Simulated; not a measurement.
SnO under changes of volume

One of the cells (17.769 Å³/atom); the others are scaled copies at fixed shape and fractional positions:

```
CELL_PARAMETERS angstrom
3.81370 0.00000 0.00000
0.00000 3.81370 0.00000
0.00000 0.00000 4.88691
ATOMIC_POSITIONS crystal
Sn 0.50000 0.00000 0.76463
Sn 0.00000 0.50000 0.23537
O 0.00000 0.00000 0.00000
O 0.50000 0.50000 0.00000
```

The cell is a database's computed one.

* Program: an electronic-structure code
* Functional: r2SCAN
* Potentials or basis: all-electron LAPW, scalar-relativistic
* Cutoff: 318 eV (chosen from the basis error)
* Basis error allowed: 0.002 eV/atom
* k mesh: 7 × 7 × 6
* Occupations: fermi-dirac, width 0.05 eV
* Spin: no spin polarisation

```csv
volume (Å³/atom),energy over the lowest point (meV/atom),pressure (GPa),gap on the mesh (eV),largest force (eV/Å)
16.703,18.56,6.4,0.23,0.813
17.058,7.22,3.9,0.32,0.473
17.414,?,?,?,?
17.769,0.00,-0.4,0.50,0.131
18.125,3.01,-2.3,0.58,0.400
18.480,9.91,-3.9,0.65,0.650
18.835,20.25,-5.4,0.73,0.882
```

Task: What does the run at 17.414 Å³/atom give?

Result: Energy over the lowest point 1.22 meV/atom; pressure 1.6 GPa; gap on the mesh 0.41 eV; largest force 0.159 eV/Å.

Worked out: A Birch-Murnaghan fit of order 3 (a polynomial in V^(-2/3)) to the other rows has its minimum at 17.69 Å³/atom with B0 = V·E''(V) = 98 GPa and B' = 4.4 at fixed shape and positions, which overstates the stiffness. It gives 1.21 meV/atom at 17.414 Å³/atom, against the run's 1.22, and -dE/dV = 1.6 GPa, against 1.6. A straight line through the other rows of the gap, of slope 4.16 eV per unit of ln V, gives 0.41 eV, against the run's 0.41.

Energies are extrapolated to zero smearing.

Caveats: spin-orbit coupling is left out, which moves the levels of the heavy elements; an odd mesh through Γ misses points on the zone boundary, where band edges often lie.

Cost: 7 timed runs behind this (r2SCAN single point; inputs of 4 atoms) needed 19 to 23 s of wall time each (median 21 s), on 2 threads of AMD EPYC 7R43 (Zen 3). Launch command: `dft run input.yaml --threads 2 --pin off --max-ram 8192MiB --backend cpu --events-out ev --progress --plain --runs-dir out`. The hosts were shared, so the times are rough. The program was a development build.
